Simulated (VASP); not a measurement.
The system is CaPb3.

```
Pb Ca
1.0
     4.89100    0.00000    0.00000
     0.00000    4.89100    0.00000
     0.00000    0.00000    4.89100
Pb Ca
3 1
Direct
  0.50000 0.50000 0.00000
  0.50000 0.00000 0.50000
  0.00000 0.50000 0.50000
  0.00000 0.00000 0.00000
```

```yaml
Program: VASP 6.6.1
Task: single point
Functional: PBE
Potentials_or_basis: VASP PAW PBE potentials, release 64 (Pb_d, Ca_sv)
Cutoff: 520 eV
k_mesh: 6 × 6 × 6
Occupations: fermi-dirac, width 0.05 eV
Spin: no spin polarisation
```

On this cell: pressure 1.8 GPa; largest force zero by symmetry; band gap on the k mesh none (metal or under the smearing width).

The same run follows on a disturbed copy (atoms moved at random, drawn with an rms of 0.05 Å):

```
Pb Ca
1.0
     4.89100    0.00000    0.00000
     0.00000    4.89100    0.00000
     0.00000    0.00000    4.89100
Pb Ca
3 1
Direct
  0.50062 0.51053 0.99464
  0.49586 0.99979 0.49938
  0.99999 0.51026 0.48807
  0.00379 0.99740 0.99841
```

Problem. What does the disturbed cell give?

Solution. The energy (extrapolated to zero smearing) moves by +3.1 meV/atom; pressure 1.8 GPa; largest force 0.249 eV/Å; band gap on the k mesh none (metal or under the smearing width).

Forces in eV/Å, atoms in the order of the input:
```
Pb   0.031 -0.140 -0.012
Pb   0.074  0.059 -0.010
Pb  -0.016 -0.139  0.096
Ca  -0.089  0.221 -0.075
```

Stress tensor (GPa, compression positive):
```
 1.84  0.00  0.00
 0.00  1.83 -0.05
 0.00 -0.05  1.84
```

Time and hardware: of two timed runs behind this (PBE single point; inputs of 4 atoms), the shorter took 31 s of wall time and the longer 3 min, on one MPI rank of Intel Xeon Platinum 8559C (Emerald Rapids). Launch command: `mpirun -np 1 vasp_std > vasp.out`. The hosts were shared with other jobs, which can slow a run.
